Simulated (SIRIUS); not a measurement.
## CaS (Oldhamite) under changes of volume

One of the cells (23.439 Å³/atom); the others are scaled copies at fixed shape and fractional positions:

```
CELL_PARAMETERS angstrom
0.00000 2.86183 2.86183
2.86183 0.00000 2.86183
2.86183 2.86183 0.00000
ATOMIC_POSITIONS crystal
Ca 0.00000 0.00000 0.00000
S 0.50000 0.50000 0.50000
```

```yaml
Program: SIRIUS 7.12.0
Functional: PBEsol
Potentials_or_basis: all-electron FP-LAPW
Cutoff: 158 eV
Basis: apw+lo standard
k_mesh: 8 × 8 × 8
Occupations: fermi-dirac, width 0.05 eV
Spin: no spin polarisation
```

```csv
volume (Å³/atom),energy over the lowest point (meV/atom),gap on the mesh (eV)
21.600,?,?
22.060,0.42,2.12
22.519,0.00,2.18
23.439,9.38,2.27
23.898,18.44,2.32
24.358,30.01,2.35
```

Task: What does the run at 21.600 Å³/atom give?

Result: Energy over the lowest point 4.69 meV/atom; gap on the mesh 2.07 eV.

Worked out: A Birch-Murnaghan fit of order 3 (a polynomial in V^(-2/3)) to the other rows has its minimum at 22.34 Å³/atom with B0 = V·E''(V) = 63 GPa and B' = 4.6. It gives 4.82 meV/atom at 21.600 Å³/atom, against the run's 4.69. A straight line through the other rows of the gap, of slope 2.33 eV per unit of ln V, extrapolates to 2.08 eV, against the run's 2.07.

Energies are extrapolated to zero smearing.

A mesh can miss the band edges.

Time and hardware: 6 timed runs behind this (PBEsol equation of state; inputs of 2 atoms) took 36 to 40 s of wall time each (median 38 s), on one thread of Arm Neoverse V1. The hosts were shared with other jobs, which can slow a run.
